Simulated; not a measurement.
Crystal: CSO.

```
CELL_PARAMETERS angstrom
3.29399 1.90179 2.02352
-3.29399 1.90179 2.02352
0.00000 -3.80357 2.02352
ATOMIC_POSITIONS crystal
S 0.54100 0.54100 0.54100
O 0.99149 0.99149 0.99149
C 0.79770 0.79770 0.79770
```

The cell comes from a database or a generator and needn't be the stable form of this composition.

Base run:

| Property | Result |
| --- | --- |
| Program | unnamed code |
| Functional | LDA |
| Potentials or basis | built-in PAW |
| Cutoff | 420 eV (not typed: the program's choice for these potentials) |
| k mesh | 4 × 4 × 4 |
| Occupations | fermi-dirac, width 0.05 eV |
| Spin | no spin polarisation |

Its results: band gap on the k mesh 4.86 eV, indirect (least direct gap 4.99 eV); pressure -2.3 GPa; largest force 1.436 eV/Å.

Problem. After a change of settings the same cell gave: band gap on the k mesh 7.05 eV, indirect (least direct gap 7.19 eV); pressure -2.0 GPa; largest force 2.335 eV/Å. Which change was it?
A. functional from LDA to r2SCAN; cutoff from 420 eV (not typed: the program's choice for these potentials) to 500 eV (not typed: the program's choice for these potentials)
B. functional from LDA to PBEsol
C. functional from LDA to HSE06
D. functional from LDA to PBE0

Solution. D.

PBE0 gives the wider gap, since exact exchange removes part of the self-interaction.

Caveats: the PAW data sets come from PBE, with cores solved anew for the run's functional, which leaves a small shift of forces and pressure; forces of over 1 eV/Å show positions far from the minimum, so gaps and moduli don't describe the material at rest; the density of states is complete only up to the lowest level of the last band computed; the thresholds are loose for stress (some runs).

Cost: 7 timed runs behind this (inputs of 3 atoms) took 2.3 to 27 s of wall time each (median 7.8 s), on 2 threads of Arm Neoverse V1 or Intel Xeon Platinum 8259CL (Skylake/Cascade Lake). For example: PBEsol band structure, 7.8 s. Launch command: `dft run input.yaml --threads 2 --pin off --max-ram 5632MiB --backend cpu --events-out ev --progress --plain --runs-dir out`. The hosts were shared with other jobs. The program was a development build.
